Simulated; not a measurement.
Crystal: MnV.

```
Mn V
1.0
     2.90000    0.00000    0.00000
     0.00000    2.90000    0.00000
     0.00000    0.00000    2.90000
Mn V
1 1
Direct
  0.00000 0.00000 0.00000
  0.50000 0.50000 0.50000
```

Base run:

| Property | Result |
| --- | --- |
| Program | unnamed code |
| Functional | PBE |
| Potentials or basis | built-in PAW |
| Cutoff | 420 eV (not typed: the program's choice for these potentials) |
| k mesh | 8 × 8 × 8 |
| Occupations | fermi-dirac, width 0.05 eV |
| Spin | collinear spin, ferromagnetic start |
| Starting moments | [1.0, 0.5] μB |
| Fixed moment | 1.5 μB |

Its results: pressure 4.0 GPa; site moments Mn +1.73; V -0.27 μB.

**Question.** After a change of settings the same cell gave: pressure 178.7 GPa; site moments Mn +5.32; V +3.94 μB. Which change was it?
A. fixed moment from 1.5 μB to 6 μB; moments at the start from [1.0, 0.5] to [4.0, 2.0]
B. fixed moment from 1.5 μB to 12 μB; moments at the start from [1.0, 0.5] to [8.0, 4.0]
C. fixed moment from 1.5 μB to 3 μB; moments at the start from [1.0, 0.5] to [2.0, 1.0]
D. fixed moment from 1.5 μB to 4.5 μB; moments at the start from [1.0, 0.5] to [3.0, 1.5]

**Answer.** B.

Caveats: the total moment is fixed, so each spin has its own Fermi level; the thresholds are loose for stress; the starting moments weren't kept (some runs); the pressure on the cell as given is tens of GPa (some runs).

Timing: 7 timed runs behind this (PBE single point; inputs of 2 atoms) took 1.6 to 2.2 s of wall time each (median 1.8 s), on 2 threads of Arm Neoverse V1. Launch command: `dft run input.yaml --threads 2 --pin off --max-ram 5632MiB --backend cpu --events-out ev --progress --plain --runs-dir out`. The hosts were shared, and the program was a development build.
